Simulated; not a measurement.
Set up this calculation, as the native input.

```
Task                  : relaxation of cell and atoms
Functional            : r2SCAN
Potentials or basis   : built-in PAW
Cutoff                : 500 eV (not typed: the program's choice for these potentials)
k mesh                : 8 × 8 × 8
Occupations           : fermi-dirac, width 0.05 eV
Spin                  : no spin polarisation
Target pressure       : 30 GPa
Target pressure (GPa) : 30
```

Crystal: Al2Au.

```
CELL_PARAMETERS angstrom
0.00000 3.00000 3.00000
3.00000 0.00000 3.00000
3.00000 3.00000 0.00000
ATOMIC_POSITIONS crystal
Au 0.00000 0.00000 0.00000
Al 0.75000 0.75000 0.75000
Al 0.25000 0.25000 0.25000
```

The input as run:

input.yaml

```yaml
crystal:
  lattice:
    - [0.0, 3.0, 3.0]
    - [3.0, 0.0, 3.0]
    - [3.0, 3.0, 0.0]
  atoms:
    - { symbol: Au, position: [0.0, 0.0, 0.0] }
    - { symbol: Al, position: [0.75, 0.75, 0.75] }
    - { symbol: Al, position: [0.25, 0.25, 0.25] }
hamiltonian:
  xc: r2scan
  pseudopotentials: { kind: paw }
kpoints:
  mp_grid: { grid: [8, 8, 8] }
scf:
  occupations: { method: fermi_dirac, width: 0.05 }
output:
  forces: true
  stress: true
  eigenvalues: true
relax:
  f_tol: 0.01
  max_steps: 40
  cell: { stress_tol: 0.05, p_target: 30.0 }
```

Potentials or basis: built-in PAW.

Command:

```sh
$ dft run input.yaml --threads 2 --pin off --max-ram 5632MiB --backend cpu --events-out ev --progress --plain --runs-dir out
```

It gave:

```json
{
 "Relaxed volume": "15.24 Å³/atom",
 "Relaxed cell": "a = 4.013 Å, b = 4.013 Å, c = 4.013 Å, α = 60.00°, β = 60.00°, γ = 60.00°",
 "Space group after relaxing (to 0.05 Å)": "Fm-3m (No. 225)",
 "Energy change on relaxing (the enthalpy is what falls)": "+226.3 meV/atom",
 "Ionic steps": "5",
 "Pressure after relaxing": "30.0 GPa",
 "Band gap on the k mesh": "none (metal or under the smearing width)"
}
```

Caveat: the volume moved by over 15 %; the plane-wave basis is chosen anew once the cell has moved, so the energies of steps on either side of that aren't comparable; the PAW data sets come from PBE, with cores solved anew for the run's functional, which leaves a small shift of forces and pressure.

It took 12 s on 2 threads of Arm Neoverse V1, with other jobs on the host, peak memory 0.48 GiB.
